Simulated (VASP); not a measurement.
Zr:

```
Zr
1.0
    -1.81000    1.81000    1.81000
     1.81000   -1.81000    1.81000
     1.81000    1.81000   -1.81000
Zr
1
Direct
  0.00000 0.00000 0.00000
```

This isn't the form of Zr at room conditions, which is hcp.

```yaml
Program: VASP 6.6.1
Task: relaxation of cell and atoms
Functional: PBE
Potentials_or_basis: VASP PAW PBE potentials, release 64 (Zr_sv_GW)
Cutoff: 630 eV
k_mesh: 10 × 10 × 10
Occupations: fermi-dirac, width 0.05 eV
Spin: no spin polarisation
```

At the start: pressure -3.6 GPa; volume 23.72 Å³/atom.

**Question.** Where does the relaxation end?

**Answer.** Over 3 steps the energy falls by 11.9 meV/atom and the volume is 22.69 Å³/atom (-4.3 %); space group Im-3m (No. 229, to 0.05 Å).

Step by step:
```
step  energy change (eV)  largest force (eV/Å)  pressure (GPa)  volume (Å³)
   1              0.0000                0.0000           -3.56        23.72
   2             -0.0049                0.0000            3.11        21.95
   3             -0.0119                0.0000           -0.02        22.69
```

Final structure:
```
Zr
1.0
    -1.78357    1.78357    1.78357
     1.78357   -1.78357    1.78357
     1.78357    1.78357   -1.78357
Zr
1
Cartesian
  0.0000 0.0000 0.0000
```

Run time: the PBE cell relaxation behind this took 20 s on one MPI rank of Intel Xeon 6975P-C (Granite Rapids). Launch command: `mpirun -np 1 vasp_std > vasp.out`. The host was shared with other jobs.
